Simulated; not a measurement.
# LaIn3 (Pm-3m): reference runs

How does LaIn3 come out in PBEsol? The cell is run as given and disturbed.

Program: an electronic-structure code. These are calculated values, not measurements. Logs are shortened: lines on timing, memory, paths and dates and some standing lists are left out, and cuts for length are marked.

### 1 The crystal as given

It takes space group Pm-3m (No. 221, cubic). Conventional cell: a = 4.774 Å, b = 4.774 Å, c = 4.774 Å, α = 90.00°, β = 90.00°, γ = 90.00°. La (site symmetry m-3m) is surrounded by 12 In at 3.38 Å. In (site symmetry 4/mmm) has 4 La at 3.38 Å and 8 In at 3.38 Å as nearest neighbours.

The cell comes from a database or a generator and needn't be the stable form of this composition.

### 2 Single point, PBEsol

input.yaml reads:

```yaml
crystal:
  lattice:
    - [4.77405039, 0.0, 0.0]
    - [0.0, 4.77405039, 0.0]
    - [0.0, 0.0, 4.77405039]
  atoms:
    - { symbol: La, position: [0.0, 0.0, 0.0] }
    - { symbol: In, position: [0.5, 0.5, 0.0] }
    - { symbol: In, position: [0.0, 0.5, 0.5] }
    - { symbol: In, position: [0.5, 0.0, 0.5] }
kpoints:
  mp_grid: { grid: [6, 6, 6] }
scf:
  occupations: { method: fermi_dirac, width: 0.05 }
hamiltonian:
  xc: pbesol
  pseudopotentials: { kind: all_electron, lapw: { basis_error: 0.001 } }
output:
  forces: true
  stress: true
  eigenvalues: true
  populations: true
```

Potentials or basis: all-electron LAPW, scalar-relativistic.

Started as:

```bash
dft run input.yaml --threads 4 --pin off --max-ram 12288MiB --backend cpu --events-out ev --progress --plain --runs-dir out
```

The log of the run:

```text
Warning: RAYON_NUM_THREADS=4 ignored (pool sized by the plan → 4); use --threads N
La: projections on atomic orbitals take those of the free atom 1s2 2s2 2p6 3s2 3p6 3d10 4s2 4p6 4d10 4f0 5s2 5p6 5d1 6s2, of charge +0.00 (hamiltonian.pseudopotentials.projection_atoms)
In: projections on atomic orbitals take those of the free atom 1s2 2s2 2p6 3s2 3p6 3d10 4s2 4p6 4d10 5s2 5p1, of charge +0.00 (hamiltonian.pseudopotentials.projection_atoms)
LAPW: plane waves up to 6.533 Å⁻¹, error target 1.0e-3 eV per atom; small_component_spin mean_spin; In in spheres of 1.688 Å, 21 of its electrons in bands, Dirac shells []; La in spheres of 1.688 Å, 29 of its electrons in bands, Dirac shells [] (how accurate: hamiltonian.pseudopotentials.lapw.basis_error, Limitations)
Engine: dft, aarch64-unknown-linux-gnu
Pseudopotentials: kind: all_electron
Pseudopotential: La, LAPW, valence charge 29, lapw/all_electron/scalar/gaussian/La, Koelling and Harmon's equation, gaussian nucleus
Pseudopotential: In, LAPW, valence charge 21, lapw/all_electron/scalar/gaussian/In, Koelling and Harmon's equation, gaussian nucleus
Functional definition: PBEsol
  exchange = pbesol_x
  correlation = pbesol_c
Crystal: 4 atoms, lattice volume = 108.808 Å³
Basis set: ecut = 162.59533260103598 eV, 485 PW (Γ), exchange–correlation at level 2
Bands: 56, of which v1, the nominal top of the filled ones, is band 46 counted from 1 (45 counted from 0)
Symmetry: 48 space group operations
Space group: Pm-3m (ITA 221), of the structure as read, at distance tolerance 4.8e-5 Å
k-points: 20 of 216
Non-local potential: La, projectors of the file, none
Non-local potential: In, projectors of the file, none
Initial density: superposition of atomic densities (chi_scale 0.1, normalization cell, long waves kept (reshape's long-wave potential 0.00 eV rms))
Initial wavefunctions: plane waves of lowest kinetic energy (no species holds an atomic orbital)
Functional: x = pbesol(κ = 0.804, μ = 0.12345679012345678), c = pbesol(β = 0.046)
iter 1 solved again at ethr=1.11e-3 eV; its pass at ethr=1.00e-1 eV (dr2=1.02e0 eV) is discarded
SCF iter   1: F=—  HF=-710942.759663 eV  |F-HF|=—  |Δ(HF+E_count)|=         —  Δρ=1.48e-2  dr2=1.02e0  ethr=1.11e-3  ⟨swp⟩=2.0  Hψ=7102  notcnv=0
preconditioner: auto → Resta (q_TF=auto, 2.653 Å⁻¹)  ε∞=4.9  [insulator: Δε(μ)=0.132 eV  Ē_g=12.564 eV  σ=0.050 eV  W_gap=0.52  n_scr=32 (ndim 8)  ℏωp=24.7 eV  f_vac=0.000  D(μ)=1.74/eV (n_scr^D=6)  ε∞_Penn≈4.9]
iter 2 solved again at ethr=8.30e-5 eV; its pass at ethr=1.11e-3 eV (dr2=7.64e-2 eV) is discarded
SCF iter   2: F=—  HF=-710942.245646 eV  |F-HF|=—  |Δ(HF+E_count)|=   5.14e-1  Δρ=5.27e-3  dr2=7.62e-2  ethr=8.30e-5  ⟨swp⟩=2.0  Hψ=5862  notcnv=0
preconditioner: auto → Kerker (q_TF=auto, 2.653 Å⁻¹)  [metal: Δε(μ)=0.059 eV  Ē_g=13.879 eV  σ=0.050 eV  W_gap=0.27  n_scr=32 (ndim 8)  ℏωp=24.7 eV  f_vac=0.000  D(μ)=1.95/eV (n_scr^D=6)]
SCF iter   3: F=—  HF=-710942.204374 eV  |F-HF|=—  |Δ(HF+E_count)|=   4.13e-2  Δρ=4.31e-3  dr2=7.02e-2  ethr=8.28e-5  ⟨swp⟩=2.0  Hψ=3573  notcnv=0
SCF iter   4: F=—  HF=-710942.189481 eV  |F-HF|=—  |Δ(HF+E_count)|=         —  Δρ=2.60e-3  dr2=2.45e-2  ethr=7.63e-5  ⟨swp⟩=2.1  Hψ=3342  notcnv=0
the basis was enlarged: its passes take 125.1 KiB over the memory plan, 4 of 4 planned eigensolver slots
SCF iter   5: F=—  HF=-710942.182024 eV  |F-HF|=—  |Δ(HF+E_count)|=   7.46e-3  Δρ=9.37e-4  dr2=3.77e-3  ethr=2.66e-5  ⟨swp⟩=2.5  Hψ=3433  notcnv=0
SCF iter   6: F=—  HF=-710942.180860 eV  |F-HF|=—  |Δ(HF+E_count)|=   1.16e-3  Δρ=3.10e-4  dr2=2.90e-4  ethr=4.10e-6  ⟨swp⟩=2.6  Hψ=3432  notcnv=0
SCF iter   7: F=—  HF=-710942.180744 eV  |F-HF|=—  |Δ(HF+E_count)|=   1.16e-4  Δρ=1.41e-4  dr2=3.26e-5  ethr=3.16e-7  ⟨swp⟩=3.0  Hψ=3451  notcnv=0
SCF iter   8: F=—  HF=-710942.180752 eV  |F-HF|=—  |Δ(HF+E_count)|=   8.43e-6  Δρ=5.05e-5  dr2=9.31e-6  ethr=3.54e-8  ⟨swp⟩=2.4  Hψ=3432  notcnv=0
SCF iter   9: F=—  HF=-710942.180751 eV  |F-HF|=—  |Δ(HF+E_count)|=   1.58e-6  Δρ=1.78e-5  dr2=9.09e-7  ethr=1.01e-8  ⟨swp⟩=2.1  Hψ=3423  notcnv=0
SCF iter  10: F=-710942.180751 eV  HF=-710942.180751 eV  |F-HF|=5.36e-9  |Δ(HF+E_count)|=   2.19e-7  Δρ=5.70e-6  dr2=3.37e-8  ethr=9.88e-10  ⟨swp⟩=2.0  Hψ=3421  notcnv=0
SCF 1 converged in 10 iterations: F = -710942.180751 eV  dr2 = 3.37e-8
SCF converged after 10 iterations
Free energy (F): -710942.180751 eV
Harris-Foulkes:  -710942.180751 eV  (|F-HF|=5.36e-9)
Internal energy: -710942.164343 eV  (E = F + TS)
E sigma→0 (E₀):  -710942.172547 eV
Entropy (-TS):   -0.016407 eV (-4.102 meV/atom)
Fermi energy:    14.248335 eV
--- Per-component energies (eV) ---
  E_band       = -3965.991462
  E_kinetic    = 750405.267478
  E_xc         = -18299.951263
  E_electrostatic = -1443047.480558  (all electrons and nuclei)
  E_smearing   = -0.016407  (= −TS)
  E_closure    = 0.000000  (closes the sum)
  E_atoms      = -710925.879134  (free atoms, spherical and without spin; not in F)
  Σ components = -710942.180751   (vs F -710942.180751, Δ=0.00e0)
  Basis errors (estimates in eV, not in F): energy 1.9e-4 per atom: plane waves 1.6e-4 (8.3e-5 summed), levels above the bands 5.8e-26, relativity 1.6e-8, radial functions 2.5e-5, core shells 5.3e-10; eigenvalues (radial functions only) 1.5e-6; not estimated: angular momenta, meshes, grids; target (lapw.basis_error) 1.0e-3; muffin-tin radii In 1.688 Å, La 1.688 Å
--- Forces (eV/Å), atoms counted from 1 ---
  atom   1  La    -0.00000000     0.00000000     0.00000000
  atom   2  In    -0.00000000    -0.00000000    -0.00000000
  atom   3  In     0.00000000     0.00000000    -0.00000000
  atom   4  In     0.00000000    -0.00000000     0.00000000
  max |Σ_I F_I| component: 1.54e-30 eV/Å
--- Stress (GPa, compression-positive) ---
       -2.187933      -0.000000       0.000000
       -0.000000      -2.187933       0.000000
        0.000000       0.000000      -2.187933
  P = ⅓ Tr σ = -2.1879 GPa (-21.879 kbar)
--- Band table (eV; the first three rows and the last of 20) ---
  k-point 0: bands = ["-244.7266", "-178.4099", "-178.4099", "-178.4099", "-100.6996", "-100.6993", "-100.6993", "-82.5506", "-82.5506", "-82.5467", "-82.5467", "-82.5467", "-59.2387", "-59.2387", "-59.2387", "-59.2068", "-59.2068", "-59.2068", "-59.2065", "-59.2065", "-59.2065", "-18.1966", "-1.9341", "-1.9341", "-1.9341", "-0.1164", "-0.1164", "-0.1164", "-0.1051", "0.0318", "0.0318", "0.1281", "0.1281", "0.1281", "0.2089", "0.2089", "0.3318", "0.3521", "0.3521", "0.3521", "5.9203", "11.3430", "11.3430", "13.3251", "13.3251", "13.3251", "15.8905", "15.8905", "15.8905", "16.4223", "16.5693", "16.5693", "16.5693", "16.6697", "16.6697", "16.6697"]
  k-point 1: bands = ["-244.7266", "-178.4099", "-178.4099", "-178.4099", "-100.6996", "-100.6993", "-100.6993", "-82.5506", "-82.5506", "-82.5467", "-82.5467", "-82.5467", "-59.2387", "-59.2387", "-59.2386", "-59.2069", "-59.2068", "-59.2068", "-59.2066", "-59.2066", "-59.2065", "-18.1955", "-1.9850", "-1.9487", "-1.9487", "-0.1100", "-0.0826", "-0.0826", "-0.0771", "0.0441", "0.0511", "0.1218", "0.1478", "0.1478", "0.1962", "0.2092", "0.3167", "0.3205", "0.3205", "0.3522", "6.1542", "10.5494", "11.4972", "13.2707", "13.2707", "13.8808", "15.3382", "15.6232", "15.6232", "16.4137", "16.5046", "16.5046", "16.5928", "16.6421", "16.8961", "16.8961"]
  k-point 2: bands = ["-244.7266", "-178.4099", "-178.4099", "-178.4099", "-100.6996", "-100.6994", "-100.6993", "-82.5506", "-82.5506", "-82.5467", "-82.5467", "-82.5467", "-59.2386", "-59.2386", "-59.2386", "-59.2069", "-59.2068", "-59.2068", "-59.2066", "-59.2066", "-59.2065", "-18.1933", "-2.0816", "-1.9769", "-1.9769", "-0.0960", "-0.0102", "0.0051", "0.0051", "0.0680", "0.0996", "0.1080", "0.1570", "0.1873", "0.1873", "0.2089", "0.2363", "0.2363", "0.2781", "0.3522", "6.8137", "9.1929", "11.9479", "13.1031", "13.1031", "14.1258", "14.9679", "15.5006", "15.5006", "16.4014", "16.4963", "16.4963", "16.5933", "16.6360", "16.8210", "17.1206"]
  k-point 19: bands = ["-244.7266", "-178.4099", "-178.4099", "-178.4099", "-100.6994", "-100.6994", "-100.6994", "-82.5506", "-82.5506", "-82.5467", "-82.5467", "-82.5467", "-59.2420", "-59.2368", "-59.2368", "-59.2085", "-59.2085", "-59.2085", "-59.2050", "-59.2050", "-59.2050", "-18.1859", "-2.0204", "-2.0204", "-2.0204", "-0.0153", "-0.0153", "-0.0153", "-0.0143", "0.0342", "0.0342", "0.0342", "0.1609", "0.1609", "0.1609", "0.1692", "0.1692", "0.3275", "0.3275", "0.3275", "9.4567", "9.4567", "9.4567", "11.1071", "13.0590", "13.0590", "13.0590", "16.3555", "16.3555", "16.3555", "16.4243", "16.4243", "16.4243", "16.5539", "17.7080", "17.7080"]
--- Löwdin populations: 4 sites ---
  site symbol       q [e]
     0     La     56.8275
     1     In     49.0461
     2     In     49.0461
     3     In     49.0461
  spilling = 0.000168 (of n_electrons = 204.000000)
```

Run time: 6 s. Hardware: 4 threads of Arm Neoverse V2, shared host; peak memory 0.45 GiB.

Results:

```yaml
Free_energy: -710942.1808 eV
Pressure: -2.2 GPa
Band_gap_on_the_k_mesh: none (metal or under the smearing width)
Loewdin_charges: La +0.17; In -0.05 e
```

The run has no spin-orbit coupling, so splittings on La are missing.

### 3 Single point, PBEsol (atoms moved at random, drawn with an rms of 0.05 Å)

Changes to input.yaml since step 2:

```diff
@@ -6,6 +6,6 @@
   atoms:
-    - { symbol: La, position: [0.0, 0.0, 0.0] }
-    - { symbol: In, position: [0.5, 0.5, 0.0] }
-    - { symbol: In, position: [0.0, 0.5, 0.5] }
-    - { symbol: In, position: [0.5, 0.0, 0.5] }
+    - { symbol: La, position: [-0.005339, 0.023272, 0.009473] }
+    - { symbol: In, position: [0.501265, 0.498758, -0.001088] }
+    - { symbol: In, position: [0.005568, 0.500081, 0.499943] }
+    - { symbol: In, position: [0.498719, 0.003041, 0.499728] }
 kpoints:
```

Potentials or basis: all-electron LAPW, scalar-relativistic.

Started as:

```bash
dft run input.yaml --threads 4 --pin off --max-ram 12288MiB --backend cpu --events-out ev --progress --plain --runs-dir out
```

It took 62 s on 4 threads of Arm Neoverse V2, shared host; peak memory 0.96 GiB.

The run converged. Its results:

| Property | Result |
| --- | --- |
| Free energy | -710942.1363 eV |
| Pressure | -2.0 GPa |
| Largest force | 0.693 eV/Å |
| Band gap on the k mesh | none (metal or under the smearing width) |
| Loewdin charges | La +0.17; In -0.04 e |

Forces on the atoms (eV/Å):
```
La   0.143 -0.628 -0.256
In  -0.069  0.336  0.007
In  -0.043  0.318  0.125
In  -0.030 -0.026  0.123
```

Stress tensor (GPa, compression positive):
```
-1.99 -0.06 -0.01
-0.06 -1.99  0.07
-0.01  0.07 -2.02
```

Levels at points of the mesh, in eV from the Fermi level:
| k point | band 42 | band 43 | band 44 | band 45 | band 46 | band 47 | band 48 | band 49 | band 50 | band 51 |
| --- | --- | --- | --- | --- | --- | --- | --- | --- | --- | --- |
| (0.00, 0.00, 0.00) | -2.92 | -2.90 | -0.93 | -0.93 | -0.92 | 1.62 | 1.62 | 1.65 | 2.17 | 2.31 |
| (0.00, 0.00, -0.50) | -6.11 | -1.87 | -1.25 | -1.21 | -0.92 | 1.28 | 1.31 | 1.82 | 2.15 | 2.15 |
| (0.00, -0.50, 0.00) | -6.11 | -1.89 | -1.25 | -1.24 | -0.87 | 1.29 | 1.30 | 1.82 | 2.15 | 2.18 |
| (0.00, -0.50, -0.50) | -4.71 | -4.71 | -2.89 | -0.29 | -0.28 | 1.25 | 1.39 | 1.63 | 1.66 | 2.16 |
| (-0.50, 0.00, 0.00) | -6.11 | -1.87 | -1.25 | -1.21 | -0.92 | 1.28 | 1.31 | 1.82 | 2.14 | 2.15 |
| (-0.50, 0.00, -0.50) | -4.71 | -4.70 | -2.88 | -0.27 | -0.27 | 1.26 | 1.41 | 1.63 | 1.63 | 2.16 |
| (-0.50, -0.50, 0.00) | -4.71 | -4.70 | -2.89 | -0.29 | -0.27 | 1.26 | 1.39 | 1.63 | 1.65 | 2.15 |
| (-0.50, -0.50, -0.50) | -4.79 | -4.79 | -3.15 | -1.19 | -1.19 | -1.18 | 2.11 | 2.11 | 2.11 | 2.18 |

Spin-orbit coupling is left out, which matters for the levels of La.
